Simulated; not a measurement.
**Sn: lattice vibrations**

Method: DFT r²SCAN, all-electron LAPW, scalar-relativistic unless said.

## Step 1: The structure to begin with

Symmetry: I4/mmm, No. 139, tetragonal system. Conventional cell: a = 3.264 Å, b = 3.264 Å, c = 5.128 Å, α = 90.00°, β = 90.00°, γ = 90.00°. Around Sn (site symmetry 4/mmm) lie 12 Sn at 3.26 to 3.45 Å.

Coordinates:

```xyz
1
Lattice="-1.6321 1.6321 2.5642 1.6321 -1.6321 2.5642 1.6321 1.6321 -2.5642" Properties=species:S:1:pos:R:3 pbc="T T T"
Sn    0.0000    0.0000    0.0000
```

The cell comes from a relaxation by PAW at this functional.

Cartesian axes are those of the input's lattice vectors. The structure comes from a database and needn't be the usual phase.

## Step 2: Reference run, LAPW

input.yaml reads:

```yaml
crystal:
  lattice:
    - [-1.6320909892, 1.6320909892, 2.56423906386]
    - [1.6320909892, -1.6320909892, 2.56423906386]
    - [1.6320909892, 1.6320909892, -2.56423906386]
  atoms:
    - { symbol: Sn, position: [0.0, 0.0, 0.0] }
kpoints:
  mp_grid: { grid: [14, 14, 14] }
scf:
  occupations: { method: fermi_dirac, width: 0.1 }
hamiltonian:
  xc: r2scan
  pseudopotentials: { kind: all_electron, lapw: { basis_error: 0.0005 } }
phonons:
  qmesh: [2, 2, 2]
  qpath:
    path:
      - [0.0, 0.0, 0.0]
      - [0.0, 0.0, 0.5]
      - [0.25, 0.25, 0.25]
      - [0.0, 0.5, 0.0]
      - [0.0, 0.0, 0.0]
      - [0.5, 0.5, -0.5]
      - [0.3512772077, 0.6487227923, -0.3512772077]
      - [-0.3512772077, 0.3512772077, 0.3512772077]
      - [0.0, 0.0, 0.0]
    npoints: 6
  temperatures: { t_min: 0, t_max: 1000, t_step: 100 }
```

Run with:

```
$ dft run input.yaml --threads 2 --pin off --max-ram 6144MiB --backend cpu --events-out ev --progress --plain --runs-dir out
```

**Question.** How long does this run take on 2 threads of Arm Neoverse V1, shared host, and how much memory does it need?

About 8.8 min, with a peak of 1.6 GiB.
